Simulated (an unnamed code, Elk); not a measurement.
ZrRu: Kohn–Sham core eigenvalues

```
Zr Ru
1.0
     3.25000    0.00000    0.00000
     0.00000    3.25000    0.00000
     0.00000    0.00000    3.25000
Zr Ru
1 1
Direct
  0.50000 0.50000 0.50000
  0.00000 0.00000 0.00000
```

Atoms are numbered in the order listed.

The cell is COD entry 1539013, as deposited and not checked against the literature; nothing was relaxed.

Theory: Elk 11.2.3 with local patches, DFT, PBE, all-electron APW+lo, Dirac cores, scalar-relativistic bands.

Sampling and basis: a Γ-centred 9×9×9 k mesh, Fermi–Dirac smearing of 0.0816 eV, R·Kmax = 8 on the mean sphere radius, lmax = 10, no spin polarisation; the unnamed code's LAPW agrees with Elk's plain run of this crystal in finding no gap (where the two part, Elk's levels and gaps are left out).

Levels are Kohn–Sham eigenvalues in eV below the Fermi level. Cores are solved by the Dirac equation on point nuclei, without Breit or QED terms; the bands are scalar-relativistic. These are initial-state values: measured binding energies are usually larger (except deep s levels of the heaviest atoms), while splittings and shifts carry over better.

Zr1 (sphere radius 2.45 bohr, 37.66 e inside): 1s 17811.5, 2s 2462.5, 2p1/2 2253.6, 2p3/2 2167.8, 3s 398.72, 3p1/2 320.97, 3p3/2 307.30, 3d3/2 170.27, 3d5/2 167.77

Question: List the core levels of Ru2.

Answer: 1s 21922.8, 2s 3148.4, 2p1/2 2908.9, 2p3/2 2777.9, 3s 551.50, 3p1/2 458.57, 3p3/2 436.35, 3d3/2 271.94, 3d5/2 267.61.

Question: What are the spin–orbit splittings of the core shells of Ru2?

Answer: 2p 131.0 eV, 3p 22.2 eV, 3d 4.3 eV.

Shifts from these values (positive: deeper below the Fermi level) under changes of the run:

```
               change  Zr1 1s (eV)  Zr1 3d5/2 (eV)  Ru2 1s (eV)  Ru2 3d5/2 (eV)
volume scaled by 0.96        -0.18           -0.16        -0.01           +0.01
volume scaled by 0.98        -0.09           -0.08         0.00            0.00
      functional AM05       -24.22            0.00       -27.12           +0.08
volume scaled by 1.04        +0.17           +0.16        +0.01           -0.01
    functional PBEsol            ?           -0.07            ?            0.00
volume scaled by 1.02        +0.09           +0.08         0.00            0.00
```

Question: What belongs in the row "functional PBEsol", column "Ru2 1s (eV)"?

Answer: -13.08.

Question: Give the missing entry: row "functional PBEsol", column "Zr1 1s (eV)".

Answer: -11.80.

Wall times with 2 atoms in the input: unnamed code, 49 s, on one thread. The times give a sense of scale. Some hosts were shared with other jobs. The unnamed code was a development build.
